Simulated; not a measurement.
# HgO2: the cost of one run

Computed with an electronic-structure code (DFT PBE, scalar-relativistic, plane waves, PAW, unless a step's input says otherwise).

1 further run of the same task is left out (set aside as unsound or not needed).

### Step 1. The system as given

It takes space group C2/m (No. 12, monoclinic). Conventional cell: a = 4.470 Å, b = 5.459 Å, c = 3.519 Å, α = 90.00°, β = 108.45°, γ = 90.00°. Around Hg (site symmetry 2/m) lie 2 O at 2.04 Å. O (site symmetry m) is surrounded by 2 O at 1.49 to 2.05 Å and 1 Hg at 2.04 Å.

Coordinates:

```cif
data_structure
_symmetry_space_group_name_H-M 'P 1'
_symmetry_Int_Tables_number 1
_cell_length_a 3.5279
_cell_length_b 3.5279
_cell_length_c 3.5192
_cell_angle_alpha 101.566
_cell_angle_beta 101.566
_cell_angle_gamma 101.376
_cell_volume 40.73
loop_
_atom_site_label
_atom_site_type_symbol
_atom_site_fract_x
_atom_site_fract_y
_atom_site_fract_z
_atom_site_occupancy
Hg1 Hg 0.00000 0.00000 0.00000 1
O1 O 0.47600 0.47600 0.28000 1
O2 O 0.52400 0.52400 0.72000 1
```

The structure comes from the Crystallography Open Database.

### Step 2. Functional and cell changed: LDA

Against the listed cell: strain xx, yy, zz, yz, xz, xy = +4.6, +4.6, +4.6, +0.0, +0.0, +0.0 %.

input.yaml reads:

```yaml
crystal:
  lattice:
    - [2.338048706, -2.855325376, 0.0]
    - [2.338048706, 2.855325376, 0.0]
    - [-1.165049325, 0.0, 3.4920725586]
  atoms:
    - { symbol: Hg, position: [0.0, 0.0, 0.0] }
    - { symbol: O, position: [0.476, 0.476, 0.28] }
    - { symbol: O, position: [0.524, 0.524, 0.72] }
basis:
  ecutwfc: 420
kpoints:
  mp_grid: { grid: [10, 10, 10] }
hamiltonian:
  xc: lda
scf:
  occupations: { method: gaussian, width: 0.05 }
output:
  forces: true
  stress: true
  eigenvalues: true
```

**Question.** How long does this run take on 1 thread of an x86-64 CPU, shared host, and how much memory does it need?

About 12 s, with a peak of 0.52 GiB.
